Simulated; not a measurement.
# Does ZnCdS2 in I-42d form from CdS and ZnS?

Plane-wave DFT with scalar-relativistic PAW potentials, cutoff 420 eV, Γ-centred meshes chosen by cell and gap, Gaussian smearing with energies taken to zero width. Every cell was relaxed (cell and atoms) in a run of its own, within the symmetry of its start. Functional: PBE.

The ternary relaxed to I-42d, 8 atoms in the computed cell, a = 5.707 Å, c = 11.243 Å; sites (symmetry × multiplicity) Cd -4.. × 4, Zn -4.. × 4, S .2. × 8.

Total energies hold large constants for each element; a whole number of eV per atom of each element is taken off below, which cancels in a balanced reaction.

```csv
compound,lowest structure computed,structures tried,V (Å³/atom),gap on mesh (eV),"E (eV per formula unit, common shift removed)"
ZnCdS2,I-42d,3,22.89,1.42,-3.5353
CdS,P6_3mc,8,26.05,1.11,-1.8301
ZnS,F-43m,11,20.15,2.02,-1.7344
```

Problem. Balance the reaction and work out its energy at 0 K.

Solution. The balance is CdS + ZnS → ZnCdS2. ΔE = 0.029 eV per formula unit, 7.3 meV/atom, and the volume changes by -0.9 %. This form of the ternary lies above these binaries, so at 0 K it is at best metastable, by at least this much: a few tens of meV per atom are within reach of entropy at synthesis temperatures (k_BT is 86 meV at 1000 K), though mixing entropy favours a disordered solid solution, not this ordered cell. Against the elements it is bound by 0.73 eV/atom, many times the size of this reaction energy: the binaries together are bound more strongly still, and stability is decided by the small difference. A lower form of a binary that wasn't tried would raise the value, and a lower form of the ternary would lower it.

Run times: 6 timed runs behind this (inputs of 2 to 32 atoms) took 4 to 29 s of wall time each (median 13 s), on 1 to 10 threads of various AMD EPYC, Arm Neoverse and Intel Xeon processors (where recorded). Launch command of the longest: `dft run input.yaml --threads 2 --pin off --max-ram 5120MiB --backend cpu --events-out ev --progress --plain --runs-dir out`. Some hosts were shared with other jobs. The program was a development build.
